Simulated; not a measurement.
SrCd: how the free axis answers a strain

SrCd, Pm-3m, a = 3.980 Å. The structure is a COD entry; whether it is the stable form wasn't checked. The program: PBEsol, PAW, 420 eV, Γ-centred 14×14×14 mesh on 2 atoms, Gaussian smearing 0.10 eV; no spin polarisation. Series: biaxial strain in the a-b plane, c and atoms relaxed; x is the strain in per cent. y is the change of c in per cent of 3.980 Å.

```
x (%) y (%)
 -6.0      ?
 -4.0   4.05
 -2.0   1.67
  0.0   0.00
  2.0  -1.76
  4.0  -3.51
  6.0  -5.07
```

Fit y = c1 x + c2 x² to the other rows, say what c1 measures, and predict the missing y.

Least squares on the rows shown. y = −0.9294 x + 0.01440 x². With no stress along c, c1 = −2C12/C11 = -0.929. At x = -6.0 the fit asked for gives 6.09 %. The run gave 7.06 %, so the fit is 0.97 % too low, 8 % of the span of the series, against an rms of 0.12 % on the fitted rows. The row lies outside the fitted range. With a term in x³ added, a fit to the same known rows predicts 6.39 %, which recovers part of the miss; the known rows don't hold the rest.

Wall time of the runs with 2 atoms in the input, where recorded: PBEsol single point, 1.9 s; PBEsol cell relaxation (6 runs), 20 to 25 s each. They ran on one thread of AMD EPYC 9R45 (Zen 5). Each time covers all that its run computed. The hosts were shared, so the times are rough. The program was a development build.
